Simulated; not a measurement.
# TiO2: the effect of functional

TiO2:

```
Ti O
1.0
     1.52670    0.88144    7.11847
    -1.52670    0.88144    7.11847
     0.00000   -1.76288    7.11847
Ti O
1 2
Direct
  0.00000 0.00000 0.00000
  0.37953 0.37953 0.37953
  0.62047 0.62047 0.62047
```

Measurements of this composition are mostly on another form, of space group No. 141.

The cell isn't the ideal one: volume scaled by 1.06.

Alike in all runs:

* Program: an electronic-structure code
* Task: single point
* Potentials or basis: all-electron LAPW, scalar-relativistic
* Basis error allowed: 0.002 eV/atom
* k mesh: 10 × 10 × 10
* Occupations: fermi-dirac, width 0.05 eV
* Spin: no spin polarisation

Q: One run gave: gap on the mesh 2.44 eV; pressure -13.2 GPa; largest force 1.54 eV/Å. Which functional did it use?
A. LDA
B. PBEsol
C. r2SCAN

A: A.

| functional | cutoff | gap on the mesh (eV) | pressure (GPa) | largest force (eV/Å) |
| --- | --- | --- | --- | --- |
| LDA | 350 eV (chosen from the basis error) | 2.44 | -13.2 | 1.54 |
| PBEsol | 351 eV (chosen from the basis error) | 2.49 | -10.3 | 1.17 |
| r2SCAN | 350 eV (chosen from the basis error) | 2.86 | -9.8 | 1.22 |

Caveats: forces of over 1 eV/Å show positions far from the minimum, so gaps and moduli don't describe the material at rest.

A k mesh can miss the band edges.

Wall times with 3 atoms in the input: r2SCAN single point, 54 s; PBEsol single point, 60 s; LDA single point, 64 s. They ran on 2 threads of Intel Xeon at 2.5 GHz (Skylake/Cascade Lake). Each time covers all that its run computed. The hosts were shared, so the times are rough. The program was a development build.
